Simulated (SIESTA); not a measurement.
# SiO2 (Cristobalite) under changes of volume

One of the cells (14.402 Å³/atom); the others are scaled copies at fixed shape and fractional positions:

```
Si O
1.0
     4.98200    0.00000    0.00000
     0.00000    4.98200    0.00000
     0.00000    0.00000    6.96300
Si O
4 8
Direct
  0.79897 0.20103 0.75000
  0.70103 0.70103 0.50000
  0.20103 0.79897 0.25000
  0.29897 0.29897 0.00000
  0.10347 0.23989 0.82187
  0.26011 0.60347 0.07187
  0.89653 0.76011 0.32187
  0.73989 0.39653 0.57187
  0.60347 0.26011 0.92813
  0.76011 0.89653 0.67813
  0.39653 0.73989 0.42813
  0.23989 0.10347 0.17813
```

```yaml
Program: SIESTA 5.4.2
Functional: LDA
Potentials_or_basis: PseudoDojo 0.4 standard (LDA files)
Basis: DZP (energy shift 0.003 Ry)
Grid_cutoff: 800 Ry
Energy_shift: 0.003 Ry
k_mesh: 4 × 4 × 3
Occupations: fermi-dirac, width 0.05 eV
Spin: no spin polarisation
```

| volume (Å³/atom) | energy over the lowest point (meV/atom) | pressure (GPa) | gap on the mesh (eV) | largest force (eV/Å) |
| --- | --- | --- | --- | --- |
| 13.538 | 36.98 | 13.0 | 6.25 | 1.063 |
| 13.826 | 17.54 | 8.7 | 6.16 | 0.808 |
| 14.114 | ? | ? | ? | ? |
| 14.402 | 0.00 | 1.3 | 5.94 | 0.364 |
| 14.690 | 0.55 | -1.9 | 5.82 | 0.196 |
| 14.978 | 6.53 | -4.7 | 5.68 | 0.160 |
| 15.266 | 17.42 | -7.3 | 5.54 | 0.278 |

What does the run at 14.114 Å³/atom give?

Energy over the lowest point 5.45 meV/atom; pressure 4.8 GPa; gap on the mesh 6.05 eV; largest force 0.573 eV/Å.

Worked out: A Birch-Murnaghan fit of order 3 (a polynomial in V^(-2/3)) to the other rows has its minimum at 14.52 Å³/atom with B0 = V·E''(V) = 162 GPa and B' = 4.1 at fixed shape and positions, which overstates the stiffness. It gives 5.45 meV/atom at 14.114 Å³/atom, against the run's 5.45, and -dE/dV = 4.8 GPa, against 4.8. A parabola through the other rows of the gap, of slope -5.33 eV per unit of ln V (its deformation potential) there, gives 6.06 eV, against the run's 6.05.

Energies are extrapolated to zero smearing.

Caveats: an odd mesh through Γ misses points on the zone boundary, where band edges often lie; the cell was measured hot, at 340 K; the basis of atomic orbitals isn't converged, which shifts pressures, moduli and gaps; forces of over 1 eV/Å show positions far from the minimum, so gaps and moduli don't describe the material at rest (some runs).

Time and hardware: 7 timed runs behind this (LDA single point; inputs of 12 atoms) needed 2.1 to 2.3 min of wall time each (median 2.2 min), on one thread of Arm Neoverse V1. Launch command of the longest: `siesta SiO2.fdf > SiO2.out 2>&1`. The hosts were shared, so the times are rough.
